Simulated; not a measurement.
TaRu: the effect of functional

The system is TaRu.

```
Ta Ru
1.0
     2.99068    0.00000    0.00000
     0.00000    2.99068    0.00000
     0.00000    0.00000    3.31982
Ta Ru
1 1
Direct
  0.50000 0.50000 0.50000
  0.00000 0.00000 0.00000
```

The cell isn't the ideal one: volume scaled by 0.94.

Alike in all runs:

| Property | Result |
| --- | --- |
| Program | unnamed code |
| Task | single point |
| Potentials or basis | all-electron LAPW, scalar-relativistic |
| Cutoff | 288 eV (chosen from the basis error) |
| Basis error allowed | 0.001 eV/atom |
| k mesh | 9 × 9 × 8 |
| Occupations | fermi-dirac, width 0.05 eV |
| Spin | no spin polarisation |

Problem. One run gave: pressure 6.8 GPa. Which functional did it use?
A. LDA
B. r2SCAN
C. PBEsol

Solution. A.

```csv
functional,pressure (GPa)
LDA,6.8
PBEsol,12.8
r2SCAN,17.5
```

Runs at the PBE level aren't shown here.

Wall-clock times with 2 atoms in the input: PBEsol single point, 37 s; LDA single point, 38 s; r2SCAN single point, 41 s. They ran on one thread of AMD EPYC 7R43 (Zen 3). Each time covers all that its run computed. The hosts were shared with other jobs. The program was a development build.
